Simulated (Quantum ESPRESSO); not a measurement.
# Ta2C (P-3m1) in Quantum ESPRESSO: a series of runs, part 3 of 5

Quantum ESPRESSO 7.5. The steps go on from the part before.

### Step 4. Phonons, LDA, target pressure 3 GPa, at which the enthalpy is minimised

The input, pw.in:

```
&CONTROL
  calculation = 'scf'
  prefix = 'pwscf'
  outdir = './tmp'
  pseudo_dir = './pseudo'
  tprnfor = .true.
  tstress = .true.
  disk_io = 'low'
/
&SYSTEM
  ibrav = 0
  celldm(1) = 8
  nat = 3
  ntyp = 2
  ecutwfc = 56
  ecutrho = 448
  nbnd = 22
  occupations = 'smearing'
  smearing = 'mv'
  degauss = 0.01469973
/
&ELECTRONS
  conv_thr = 6d-10
  electron_maxstep = 120
  mixing_beta = 0.5
/
ATOMIC_SPECIES
Ta   180.9479 ta_lda_v1.uspp.F.UPF
C     12.0110 c_lda_v1.2.uspp.F.UPF
CELL_PARAMETERS alat
  0.7336625463094   0.0000000000000   0.0000000000000
 -0.3668312731547   0.6353704029058   0.0000000000000
  0.0000000000000   0.0000000000000   1.1684176628561
ATOMIC_POSITIONS crystal
Ta     0.6666666667    0.3333333333    0.7479900000
Ta     0.3333333333    0.6666666667    0.2520100000
C      0.0000000000    0.0000000000    0.0000000000
K_POINTS automatic
8 8 5 0 0 0
```

The input, relax.in:

```
&CONTROL
  calculation = 'vc-relax'
  prefix = 'pwscf'
  outdir = './tmp'
  pseudo_dir = './pseudo'
  tprnfor = .true.
  tstress = .true.
  disk_io = 'low'
  nstep = 40
  forc_conv_thr = 0.0001
  etot_conv_thr = 1d-06
/
&SYSTEM
  ibrav = 0
  celldm(1) = 8
  nat = 3
  ntyp = 2
  ecutwfc = 56
  ecutrho = 448
  nbnd = 22
  occupations = 'smearing'
  smearing = 'mv'
  degauss = 0.01469973
/
&ELECTRONS
  conv_thr = 6d-10
  electron_maxstep = 120
  mixing_beta = 0.5
/
&IONS
  ion_dynamics = 'bfgs'
/
&CELL
  cell_dynamics = 'bfgs'
  press = 30
  press_conv_thr = 0.2
/
ATOMIC_SPECIES
Ta   180.9479 ta_lda_v1.uspp.F.UPF
C     12.0110 c_lda_v1.2.uspp.F.UPF
CELL_PARAMETERS alat
  0.7336625463075  -0.0000000000000   0.0000000000000
 -0.3668312731537   0.6353704029075   0.0000000000000
  0.0000000000000   0.0000000000000   1.1684176628561
ATOMIC_POSITIONS crystal
Ta     0.6666666667    0.3333333333    0.7479900000
Ta     0.3333333333    0.6666666667    0.2520100000
C      0.0000000000    0.0000000000    0.0000000000
K_POINTS automatic
8 8 5 0 0 0
```

The input, scf2.in:

```
&CONTROL
  calculation = 'scf'
  prefix = 'pwscf'
  outdir = './tmp'
  pseudo_dir = './pseudo'
  tprnfor = .true.
  tstress = .true.
  disk_io = 'low'
/
&SYSTEM
  ibrav = 0
  celldm(1) = 8
  nat = 3
  ntyp = 2
  ecutwfc = 56
  ecutrho = 448
  nbnd = 22
  occupations = 'smearing'
  smearing = 'mv'
  degauss = 0.01469973
/
&ELECTRONS
  conv_thr = 1d-13
  electron_maxstep = 120
  mixing_beta = 0.5
  startingpot = 'file'
  startingwfc = 'file'
/
ATOMIC_SPECIES
Ta   180.9479 ta_lda_v1.uspp.F.UPF
C     12.0110 c_lda_v1.2.uspp.F.UPF
CELL_PARAMETERS alat
  0.7244818963607   0.0000000000068   0.0000000000000
 -0.3622409481863   0.6274197268269   0.0000000000000
  0.0000000000000   0.0000000000000   1.1507514508908
ATOMIC_POSITIONS crystal
Ta     0.6666666667    0.3333333333    0.7456683897
Ta     0.3333333333    0.6666666667    0.2543316103
C      0.0000000000    0.0000000000    0.0000000000
K_POINTS automatic
8 8 5 0 0 0
```

The input, ph.in:

```
phonons of Ta2C
&INPUTPH
  prefix = 'pwscf'
  outdir = './tmp'
  tr2_ph = 1d-18
  fildyn = 'dyn'
  niter_ph = 90
  alpha_mix(1) = 0.4
/
0.0000000000 0.0000000000 0.0000000000
```

The input, dynmat.in:

```
&INPUT
  fildyn = 'dyn'
  asr = 'crystal'
  filout = 'dynmat.disp'
  fileig = 'dynmat.eig'
/
```

Potentials or basis: GBRV 1.5 LDA.

Run with:

```console
$ OMP_NUM_THREADS=1 mpirun -n 4 pw.x -nk 4 -in pw.in > pw.out
$ OMP_NUM_THREADS=1 mpirun -n 4 pw.x -nk 4 -in relax.in > relax.out
$ OMP_NUM_THREADS=1 mpirun -n 4 pw.x -nk 4 -in scf2.in > scf2.out
$ OMP_NUM_THREADS=1 mpirun -n 4 ph.x -nk 4 -in ph.in > ph.out
$ OMP_NUM_THREADS=1 mpirun -n 1 dynmat.x -in dynmat.in > dynmat.out
```

pw.out:

```text
This program is part of the open-source Quantum ESPRESSO suite
     for quantum simulation of materials; please cite
[... 6 lines left out ...]
     using ibrav=0 with symmetry is DISCOURAGED, use correct ibrav instead

     K-points division:     npool     =       4
     Subspace diagonalization in iterative solution of the eigenvalue problem:
     a serial algorithm will be used

     G-vector sticks info
     --------------------
     sticks:   dense  smooth     PW     G-vecs:    dense   smooth      PW
     Sum        1069     517    163                44655    15729    2623

     Using Slab Decomposition

     bravais-lattice index     =            0
     lattice parameter (alat)  =       8.0000  a.u.
     unit-cell volume          =     278.8633 (a.u.)^3
     number of atoms/cell      =            3
     number of atomic types    =            2
     number of electrons       =        30.00
     number of Kohn-Sham states=           22
     kinetic-energy cutoff     =      56.0000  Ry
     charge density cutoff     =     448.0000  Ry
     scf convergence threshold =      6.0E-10
     mixing beta               =       0.5000
     number of iterations used =            8  plain     mixing
     Exchange-correlation= SLA  PZ   NOGX NOGC
                           (   1   1   0   0   0   0   0)

     celldm(1)=   8.000000  celldm(2)=   0.000000  celldm(3)=   0.000000
     celldm(4)=   0.000000  celldm(5)=   0.000000  celldm(6)=   0.000000

     crystal axes: (cart. coord. in units of alat)
               a(1) = (   0.733663   0.000000   0.000000 )
               a(2) = (  -0.366831   0.635370   0.000000 )
               a(3) = (   0.000000   0.000000   1.168418 )

     reciprocal axes: (cart. coord. in units 2 pi/alat)
               b(1) = (  1.363024  0.786943 -0.000000 )
               b(2) = (  0.000000  1.573885  0.000000 )
               b(3) = (  0.000000 -0.000000  0.855858 )

     PseudoPot. # 1 for Ta read from file:
     ta_lda_v1.uspp.F.UPF
     Pseudo is Ultrasoft + core correction, Zval = 13.0
     Generated by new atomic code, or converted to UPF format
     Using radial grid of  921 points,  7 beta functions with:
                l(1) =   0
                l(2) =   0
                l(3) =   1
                l(4) =   1
                l(5) =   2
                l(6) =   2
                l(7) =   3
     Q(r) pseudized with  6 coefficients,  rinner =    1.300   1.300   1.300
                                                       1.300   1.300   1.300
                                                       1.300

     PseudoPot. # 2 for C  read from file:
     c_lda_v1.2.uspp.F.UPF
     Pseudo is Ultrasoft + core correction, Zval =  4.0
     Generated by new atomic code, or converted to UPF format
     Using radial grid of  721 points,  4 beta functions with:
                l(1) =   0
                l(2) =   0
                l(3) =   1
                l(4) =   1
     Q(r) pseudized with  8 coefficients,  rinner =    1.100   1.100   1.100

     atomic species   valence    mass     pseudopotential
     Ta               13.00   180.94790     Ta( 1.00)
     C                 4.00    12.01100     C ( 1.00)

     12 Sym. Ops., with inversion, found

   Cartesian axes

     site n.     atom                  positions (alat units)
         1        Ta     tau(   1) = (   0.3668313   0.2117901   0.8739647  )
         2        Ta     tau(   2) = (  -0.0000000   0.4235803   0.2944529  )
         3        C      tau(   3) = (   0.0000000   0.0000000   0.0000000  )

     number of k points=    40  Marzari-Vanderbilt smearing, width (Ry)=  0.0147
                       cart. coord. in units 2pi/alat
        k(    1) = (   0.0000000   0.0000000   0.0000000), wk =   0.0062500
        k(    2) = (   0.0000000   0.0000000   0.1711717), wk =   0.0125000
        k(    3) = (   0.0000000   0.0000000   0.3423433), wk =   0.0125000
        k(    4) = (   0.0000000   0.1967356   0.0000000), wk =   0.0375000
        k(    5) = (   0.0000000   0.1967356   0.1711717), wk =   0.0375000
        k(    6) = (   0.0000000   0.1967356   0.3423433), wk =   0.0375000
[... 32 lines left out ...]
        k(   39) = (  -0.1703781   0.6885747  -0.1711717), wk =   0.0750000
        k(   40) = (  -0.1703781   0.6885747  -0.3423433), wk =   0.0750000

     Dense  grid:    44655 G-vectors     FFT dimensions: (  40,  40,  64)

     Smooth grid:    15729 G-vectors     FFT dimensions: (  27,  27,  45)

     Initial potential from superposition of free atoms

     starting charge      29.9982, renormalised to      30.0000

     negative rho (up, down):  1.861E-01 0.000E+00
     Starting wfcs are   30 randomized atomic wfcs

     Self-consistent Calculation

     iteration #  1     ecut=    56.00 Ry     beta= 0.50
     Davidson diagonalization with overlap
     ethr =  1.00E-02,  avg # of iterations =  2.0

     negative rho (up, down):  1.916E-01 0.000E+00

     total energy              =    -295.24585640 Ry
     estimated scf accuracy    <       0.67983980 Ry

     iteration #  2     ecut=    56.00 Ry     beta= 0.50
     Davidson diagonalization with overlap
     ethr =  2.27E-03,  avg # of iterations =  2.8
[... 60 lines left out ...]
     iteration #  9     ecut=    56.00 Ry     beta= 0.50
     Davidson diagonalization with overlap
     ethr =  2.48E-11,  avg # of iterations =  2.9

     negative rho (up, down):  1.985E-01 0.000E+00

     End of self-consistent calculation

          k = 0.0000 0.0000 0.0000 (  1949 PWs)   bands (ev):

   -49.6936 -49.6264 -16.6517 -15.9743 -15.9743 -15.8630 -15.8630 -15.7777
     5.2993  11.3240  14.5417  14.5417  15.2210  18.1014  18.6160  18.6160
    19.2411  19.2411  20.4752  20.4752  21.0073  25.6390

          k = 0.0000 0.0000 0.1712 (  1948 PWs)   bands (ev):

   -49.6872 -49.6328 -16.5738 -15.9638 -15.9638 -15.8736 -15.8736 -15.8658
     5.4584  11.0600  14.4526  14.4526  15.4488  17.6976  18.2862  18.2862
    19.6665  19.6665  20.9952  20.9952  21.5436  24.5763
[... 55 lines left out ...]
          k = 0.0000 0.5902 0.3423 (  1988 PWs)   bands (ev):

   -49.6342 -49.6241 -16.5851 -16.4858 -16.0699 -16.0665 -16.0062 -15.9730
     6.7776  11.8700  13.5719  14.6115  15.5267  16.0048  17.3857  19.4463
    19.6347  21.5734  21.9167  22.5195  23.8747  26.9062

          k = 0.0000-0.7869 0.0000 (  1974 PWs)   bands (ev):

   -49.6350 -49.6126 -16.5840 -16.4232 -16.2677 -16.1647 -15.9838 -15.9454
     7.0867  11.4202  13.8319  14.1500  14.4522  16.3989  17.8995  21.4162
    21.5409  22.7288  23.1215  23.2475  23.4859  23.8697

          k = 0.0000-0.7869 0.1712 (  1972 PWs)   bands (ev):

   -49.6328 -49.6148 -16.6193 -16.4806 -16.1884 -16.1444 -15.9666 -15.9658
     7.0436  11.4255  13.7003  14.2831  14.8089  16.5677  17.7354  20.8015
    20.8100  22.3029  23.0648  23.0716  23.6325  24.9935

          k = 0.0000-0.7869 0.3423 (  1974 PWs)   bands (ev):

   -49.6272 -49.6203 -16.6391 -16.5783 -16.0916 -16.0576 -16.0208 -15.9720
     6.9790  11.4106  13.5735  14.5279  15.4850  16.8862  17.3569  19.8297
    19.8547  22.3414  22.9288  23.0131  23.2301  25.8626

          k = 0.1704 0.2951 0.0000 (  1965 PWs)   bands (ev):

   -49.6728 -49.6186 -16.5342 -16.1838 -16.1514 -16.0100 -15.9141 -15.8275
     6.0816  12.4881  12.6121  14.4573  15.7638  16.5292  17.8055  18.7991
    19.2875  20.0996  21.5297  22.3133  23.5988  25.3966
[... 115 lines left out ...]
          k = 0.0000 0.5902-0.3423 (  1988 PWs)   bands (ev):

   -49.6343 -49.6240 -16.5451 -16.5266 -16.0848 -16.0727 -15.9999 -15.9575
     6.8627  11.4895  13.5523  14.4990  15.4674  16.4426  17.4880  20.0452
    20.1523  21.3879  21.7312  22.0669  24.3168  26.0815

          k =-0.1704 0.4918-0.1712 (  1983 PWs)   bands (ev):

   -49.6486 -49.6172 -16.4634 -16.3822 -16.2233 -16.1220 -15.9837 -15.8924
     6.7584  11.8286  13.4500  14.0257  15.4309  16.3885  17.3588  19.5732
    20.5470  21.0313  21.9710  23.3467  23.8245  24.7468

          k =-0.1704 0.4918-0.3423 (  1973 PWs)   bands (ev):

   -49.6389 -49.6269 -16.4803 -16.4387 -16.1215 -16.0869 -16.0077 -15.9313
     6.7492  12.0365  13.3373  13.9523  15.9033  16.4720  17.1566  19.1849
    19.9401  20.8876  22.1506  22.4999  24.1390  25.1728

          k =-0.1704 0.6886-0.1712 (  1985 PWs)   bands (ev):

   -49.6329 -49.6147 -16.5634 -16.4553 -16.2336 -16.1441 -16.0304 -15.9449
     7.0962  11.5899  13.7447  13.9122  15.1953  16.5969  17.4568  20.3486
    21.1853  21.4646  22.7566  23.3631  24.2981  24.5214

          k =-0.1704 0.6886-0.3423 (  1974 PWs)   bands (ev):

   -49.6273 -49.6203 -16.5813 -16.5489 -16.1791 -16.1094 -16.0092 -15.9381
     7.0491  11.6293  13.6602  13.8675  15.8831  16.8350  17.4868  18.8794
    20.9087  21.4288  22.5353  23.2028  24.0793  25.4638

     the Fermi energy is    18.0751 ev

!    total energy              =    -295.51262907 Ry
     estimated scf accuracy    <          6.6E-11 Ry
     smearing contrib. (-TS)   =       0.00019701 Ry
     internal energy E=F+TS    =    -295.51282608 Ry

     The total energy is F=E-TS. E is the sum of the following terms:
     one-electron contribution =     -29.79006342 Ry
     hartree contribution      =      30.61337064 Ry
     xc contribution           =     -87.74098764 Ry
     ewald contribution        =    -208.59514566 Ry

     convergence has been achieved in   9 iterations

     negative rho (up, down):  1.985E-01 0.000E+00

     Forces acting on atoms (cartesian axes, Ry/au):

     atom    1 type  1   force =    -0.00000000   -0.00000000    0.00220978
     atom    2 type  1   force =     0.00000000    0.00000000   -0.00220978
     atom    3 type  2   force =    -0.00000000   -0.00000000    0.00000000

     Total force =     0.003125     Total SCF correction =     0.000014

     Computing stress (Cartesian axis) and pressure

     negative rho (up, down):  1.985E-01 0.000E+00
          total   stress  (Ry/bohr**3)                   (kbar)     P=      -79.72
  -0.00051726  -0.00000000  -0.00000000          -76.09       -0.00       -0.00
  -0.00000000  -0.00051726  -0.00000000           -0.00      -76.09       -0.00
   0.00000000   0.00000000  -0.00059122            0.00        0.00      -86.97

=------------------------------------------------------------------------------=
   JOB DONE.
=------------------------------------------------------------------------------=
```

Run time: 5 min. Hardware: 4 MPI ranks of Intel Xeon 6975P-C (Granite Rapids), shared host; peak memory 0.6 GiB.

What came out:

```yaml
Free_energy: -4020.6805 eV
Relaxed_volume: 13.23 Å³/atom
Relaxed_cell: a = 3.067 Å, b = 3.067 Å, c = 4.872 Å, α = 90.00°, β = 90.00°, γ = 120.00°
Space_group_after_relaxing_to_0.05_Å: P-3m1 (No. 164)
Pressure_after_relaxing: 3.0 GPa
Band_gap_on_the_k_mesh: none (metal or under the smearing width)
Highest_phonon_frequency_at_Γ: 679 cm⁻¹
```

The path:
| step | energy change (eV) | largest force (eV/Å) | pressure (GPa) | volume (Å³) |
| --- | --- | --- | --- | --- |
| 1 | 0.0000 | 0.0568 | -7.97 | 41.32 |
| 2 | 0.0042 | 0.5525 | 9.25 | 39.05 |
| 3 | -0.0275 | 0.1377 | 2.66 | 39.78 |
| 4 | -0.0272 | 0.0570 | 2.84 | 39.73 |
| 5 | -0.0266 | 0.0006 | 3.00 | 39.69 |
| 6 | -0.0266 | 0.0004 | 3.00 | 39.69 |

Final structure:
```
Ta C
1.0
     3.06703    0.00000    0.00000
    -1.53352    2.65613    0.00000
     0.00000    0.00000    4.87161
Ta C
2 1
Direct
  0.66667 0.33333 0.74567
  0.33333 0.66667 0.25433
  0.00000 0.00000 0.00000
```

Phonon frequencies in cm⁻¹ (negative: imaginary):
| q point | frequencies |
| --- | --- |
| (0.000, 0.000, 0.000) | -6 -6 -5 123 123 212 669 679 679 |

Optical modes at Γ, degenerate ones joined:
```csv
cm⁻¹,components,symmetry,active in
123,2,Eg,Raman
212,1,A1g,Raman
669,1,A2u,IR
679,2,Eu,IR
```

Caveat: the mesh is thin for the phonons of a metal.

[end of part 3 of 5]
